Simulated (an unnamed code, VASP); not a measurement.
## HBr in VASP and in the unnamed code

The input INCAR:

```
SYSTEM = HBr
PREC = Accurate
ENCUT = 520
EDIFF = 1E-6
ISMEAR = 0
SIGMA = 0.1
LREAL = .FALSE.
LASPH = .TRUE.
NELM = 100
ALGO = Normal
ISIF = 2
LWAVE = .FALSE.
LCHARG = .FALSE.
GGA = PE
IVDW = 12
NBANDS = 16
```

KPOINTS

```
Automatic mesh
0
G
  4 4 4
  0 0 0
```

POSCAR

```
HBr
1.0
    3.2539243700     -2.7044308200      0.0000000000
    3.2539243700      2.7044308200      0.0000000000
    0.0000000000      0.0000000000      5.4523062700
H Br
2 2
Direct
    0.9440702200      0.0559297800      0.6817123900
    0.0559297800      0.9440702200      0.1817123700
    0.7513659600      0.2486340700      0.4972876300
    0.2486340700      0.7513659600      0.9972876300
```

Input for the unnamed code:

```yaml
crystal:
  lattice:
    - [3.25392437, -2.70443082, 0.0]
    - [3.25392437, 2.70443082, 0.0]
    - [0.0, 0.0, 5.45230627]
  atoms:
    - { symbol: H, position: [0.94407022, 0.05592978, 0.68171239] }
    - { symbol: H, position: [0.05592978, 0.94407022, 0.18171237] }
    - { symbol: Br, position: [0.75136596, 0.24863407, 0.49728763] }
    - { symbol: Br, position: [0.24863407, 0.75136596, 0.99728763] }
basis:
  ecutwfc: 420
kpoints:
  mp_grid: { grid: [4, 4, 4] }
hamiltonian:
  xc: pbe
  dispersion: d3bj
scf:
  occupations: { method: gaussian, width: 0.1 }
  lower_state_search: "off"
output:
  forces: true
  stress: true
  eigenvalues: true
```

Alike in both runs: task single point; functional PBE; dispersion D3(BJ); k mesh 4 × 4 × 4; occupations gaussian, width 0.1 eV; no spin polarisation.

|  | VASP | unnamed code |
| --- | --- | --- |
| version | VASP 6.6.1 | unnamed code |
| potentials or method | VASP PAW PBE potentials, release 64 (H, Br) | scalar-relativistic, plane waves, PAW |
| plane-wave cutoff (eV) | 520 | 420 |
| valence electrons in the cell | 16 | 16 |

|  | VASP | unnamed code | unnamed code less VASP |
| --- | --- | --- | --- |
| gap on the k mesh at the Fermi level (eV) | 4.73 | 4.73 | +0.001 |
| least direct gap on the mesh (eV) | 4.73 | 4.73 | +0.001 |
| pressure (GPa) | 0.1 | 0.2 | +0.02 |
| largest component of the traceless stress (GPa) | 0.38 | 0.36 | -0.021 |
| rms of the force components (eV/Å) | 0.168 | 0.161 | -0.0069 |

Atom by atom the forces differ by 0.007 eV/Å (rms over components). With one functional, cell and mesh, what is left measures potentials, basis and numerics.

As with any semilocal functional, this PBE gap is likely too small.

How long it took:

|  | VASP | unnamed code |
| --- | --- | --- |
| wall time | not given | 0.77 s |
| run on | 1 core | 1 thread |
| processor | Intel Xeon Platinum 8375C (Ice Lake) | AMD EPYC 9R45 (Zen 5) |
| launch command | `mpirun -np 1 vasp_std > vasp.out` | `dft run input.yaml --threads 1 --pin off --max-ram 2048MiB --backend cpu --events-out ev --progress --plain --runs-dir out` |

Each run was timed once on a shared host, so it is rough. A run may also have computed things that aren't shown. The unnamed code was a development build.
